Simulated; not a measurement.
**BaMoO3: do energies and stresses tell the same story?**

Computed with an electronic-structure code, DFT PBE, scalar-relativistic, plane waves, PAW.

Plane waves to 420 eV, a k mesh through Γ of 10×10×10 on the computed 5-atom cell and Gaussian smearing (0.10 eV); no spin polarisation.

Relaxed cell: Pm-3m, a = 4.060 Å, b = 4.060 Å, c = 4.060 Å, α = 90.00°, β = 90.00°, γ = 90.00°, 5 atoms in the primitive cell. Whether it is the stable form of this composition wasn't checked.

Energies at zero smearing and pressures from the stress tensor, at volumes with shape and atoms relaxed:
```
V (Å³/atom) E − E(first) (meV/atom) P (GPa)
     11.776                     0.00    30.37
     12.177                   -63.61    20.77
     12.579                  -105.20    12.67
     12.980                  -128.10     5.83
     13.381                  -135.20     0.05
     13.783                  -128.96    -4.84
     14.184                  -111.46    -8.97
     14.720                   -73.58   -13.48
```

Task: Check P = −dE/dV between neighbouring volumes, and get the bulk modulus from the pressures alone.

Result: With 1 eV/Å³ = 160.2 GPa:
```csv
middle V (Å³/atom),−ΔE/ΔV (GPa),mean P (GPa)
11.976,25.388,25.569
12.378,16.599,16.722
12.779,9.139,9.252
13.181,2.835,2.938
13.582,-2.492,-2.398
13.984,-6.985,-6.905
14.452,-11.338,-11.224
```

The two differ by 0.18 GPa at most. The mean of two end pressures misses the average over a step by about ΔV² P″/12, up to 0.13 GPa here; with that taken off 0.05 GPa remains. The stress is the derivative of the free energy, not of the energy at zero smearing, and with free energies 0.02 GPa remains. Around V = 13.381 Å³/atom, the two neighbours give B = −V ΔP/ΔV = 13.381 × 10.67 / 0.803 = 177.9 GPa, against B0 = 176.8 GPa from the Birch–Murnaghan fit of the energies.

Spin-orbit coupling is left out, which matters for the bands of heavy elements. Spin polarisation was left out, and a magnetic state may lie lower.

A ferromagnetic start lost its moments in a first run, so spin was left out; other magnetic orders weren't tried.

Symmetry holds off the tilts and polar distortions that many cubic perovskites undergo.

Wall times with 5 atoms in the input, where recorded: PBE single point (8 runs), 6 to 81 s each; PBE cell relaxation, 29 s. They ran on one thread of Intel Xeon Platinum 8375C (Ice Lake). Launch command: `dft run input.yaml --threads 1 --pin off --max-ram 2560MiB --backend cpu --events-out ev --progress --plain --runs-dir out`. This isn't a like-for-like benchmark. The hosts were shared, and the program was a development build.
